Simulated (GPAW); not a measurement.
Crystal: Sn.

```xyz
1
Lattice="-1.7265 1.7755 2.3383 1.7265 -1.7755 2.3383 1.7265 1.7755 -2.3383" Properties=species:S:1:pos:R:3 pbc="T T T"
Sn    0.0000    0.0000    0.0000
```

This isn't the form of Sn at room conditions, which is tetragonal (white tin).

- Program: GPAW 26.7.0
- Task: relaxation of cell and atoms
- Functional: PBEsol
- Potentials or basis: PAW data sets generated in the run's folder for this functional
- Cutoff: 600 eV
- Basis: pw
- k mesh: 8 × 8 × 8
- Occupations: fermi-dirac, width 0.05 eV
- Spin: no spin polarisation

At the start: pressure -3.9 GPa; volume 28.67 Å³/atom.

Problem. How do energy, volume and symmetry change on relaxing?

Solution. Over 14 steps the energy falls by 46.6 meV/atom and the volume is 26.10 Å³/atom (-9.0 %); space group Immm (No. 71, to 0.05 Å).

Step by step:
| step | energy change (eV) | largest force (eV/Å) | pressure (GPa) | volume (Å³) |
| --- | --- | --- | --- | --- |
| 1 | 0.0000 | 0.0000 | -3.93 | 28.67 |
| 2 | -0.0180 | 0.0000 | -2.72 | 27.82 |
| 3 | -0.0328 | 0.0000 | 0.41 | 26.11 |
| 4 | -0.0337 | 0.0000 | 0.13 | 26.22 |
| 5 | -0.0365 | 0.0000 | -0.54 | 26.47 |
| 6 | -0.0370 | 0.0000 | -0.23 | 26.32 |
| 7 | -0.0374 | 0.0000 | 0.18 | 26.13 |
| 8 | -0.0380 | 0.0000 | 0.49 | 25.99 |
| 9 | 0.0948 | 0.0000 | 10.71 | 22.55 |
| 10 | -0.0415 | 0.0000 | 1.56 | 25.49 |
| 11 | -0.0423 | 0.0000 | 1.76 | 25.37 |
| 12 | -0.0447 | 0.0000 | 1.16 | 25.63 |
| 13 | -0.0465 | 0.0000 | 0.21 | 26.02 |
| 14 | -0.0466 | 0.0000 | 0.01 | 26.10 |

Final structure:
```
Sn
1.0
    -1.74148    1.76606    2.12192
     1.74148   -1.76606    2.12192
     1.74148    1.76606   -2.12192
Sn
1
Cartesian
  0.0000 0.0000 0.0000
```

Caveat: the real-space grid changes only in steps as the cell moves.

Cost: the PBEsol cell relaxation behind this took 3 min of wall time on one thread of Arm Neoverse V2. The host was shared with other jobs.
